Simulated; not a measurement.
# MoC: how the axes shrink under pressure

MoC, P-6m2, a = 2.916 Å, c = 2.824 Å. The structure is a Materials Project entry; whether it is the stable form wasn't checked. The program: PBE, PAW, 420 eV, Γ-centred 18×18×14 mesh on 2 atoms, Gaussian smearing 0.10 eV; no spin polarisation. Cell and atoms are relaxed at each pressure, and no other structure is tried, so the rows at high pressure may lie past a change of phase. y = 100 ln(c/c0) with c0 = 2.8240 Å, so nearly a change in per cent. The pressures are the targets, met within 0.04 GPa.

```
P (GPa) y  100 ln(a/a0)
   -2.0      ?             ?
    0.0   0.00          0.00
    2.0  -0.15         -0.21
    5.0  -0.37         -0.51
   10.0  -0.73         -1.00
   20.0  -1.39         -1.89
   40.0  -2.55         -3.46
```

Question: Fit y = c1 P + c2 P² to the other rows, give the linear compressibility along c, and predict the missing y.

Answer: Least squares on the rows shown. y = −0.07555 P + 0.0002953 P². The linear compressibility along c is −c1/100 = 0.76 per TPa, against 1.03 along a from the same fit to the last column (its missing entry is 0.22): the crystal is softer along a at low pressure. At P = -2.0 the fit asked for gives 0.15. The run gave 0.16, so the fit is 0.01 too low, a small miss on the scale of the series.

Run times: 7 of the runs behind this (inputs of 2 atoms) took 42 to 72 s of wall time each (median 51 s), on one thread (processor not recorded). Of these: PBE cell relaxation, 55 s. The program was a development build.
